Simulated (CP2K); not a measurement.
Runs of CP2K 2026.2 on Mo2N. It takes space group R-3m (No. 166, trigonal). Conventional cell: a = 2.882 Å, b = 2.882 Å, c = 15.006 Å, α = 90.00°, β = 90.00°, γ = 120.00°. Around Mo (site symmetry 3m) lie 3 N at 2.15 Å. Around N (site symmetry -3m) lie 6 Mo at 2.15 Å. The cell comes from a database or a generator and needn't be the stable form of this composition.

```csv
task,level,potentials or basis,cell,k mesh,smearing,EPS_DEFAULT,NGRIDS,EXTRAPOLATION,optimiser,most steps,gap on the mesh (eV),pressure (GPa),largest force (eV/Å)
relaxation of cell and atoms,LDA,"GTH_POTENTIALS Mo GTH-PADE-q14, N GTH-PADE-q5; TZVP-MOLOPT-PBE-GTH basis",relaxed,8 × 8 × 8,fermi-dirac 0.0259 eV,1.0E-9,5,USE_PREV_P,BFGS,40,none,0.0,0.02
band structure,SCAN,"POTENTIAL_UZH Mo GTH-SCAN-q14, N GTH-SCAN-q5; TZVP-MOLOPT-SCAN-GTH basis",as given,11 × 11 × 11,fermi-dirac 0.05 eV,1.0E-9,5,-,-,-,none,(a),0.32
band structure,LDA,"GTH_POTENTIALS Mo GTH-PADE-q14, N GTH-PADE-q5; TZVP-MOLOPT-PBE-GTH basis",as given,11 × 11 × 11,fermi-dirac 0.1 eV,1.0E-9,4,-,-,-,none,(b),0.21
band structure,r2SCAN,"POTENTIAL_UZH Mo GTH-SCAN-q14, N GTH-SCAN-q5; TZVP-MOLOPT-SCAN-GTH basis",as given,11 × 11 × 11,fermi-dirac 0.05 eV,1.0E-9,4,-,-,-,none,2.1,(c)
band structure,TASK,"POTENTIAL_UZH Mo GTH-SCAN-q14, N GTH-SCAN-q5; TZVP-MOLOPT-SCAN-GTH basis",as given,11 × 11 × 11,fermi-dirac 0.01 eV,1.0E-10,4,-,-,-,none,5.9,0.39
```

Alike in all rows: no spin polarisation.

Problem. Fill in the values left out.

Solution. (a) 0.1; (b) -9.5; (c) 0.09.

Caveats: the basis of atomic orbitals isn't converged, which shifts pressures, moduli and gaps; more than 0.5 GPa of stress was left at the end, so the final cell isn't listed (some runs); the potentials were made for another functional, which shifts forces and pressure (some runs).

A k mesh can miss the band edges, and the runs leave out spin-orbit coupling on Mo.

A gap of «none» marks a metal or a gap under the smearing width.

Not every run made on this cell is shown here.

Wall time of the runs with 3 atoms in the input: LDA band structure, 4.2 min; SCAN band structure, 9.9 min; TASK band structure, 11 min; r2SCAN band structure, 13 min; LDA cell relaxation, 32 min. They ran on one thread of Arm Neoverse V2. Launch command of the longest: `OMP_NUM_THREADS=1 cp2k.psmp -i mo2n_vcrelax.inp -o mo2n_vcrelax.out`. Each time covers all that its run computed. The hosts were shared with other jobs.
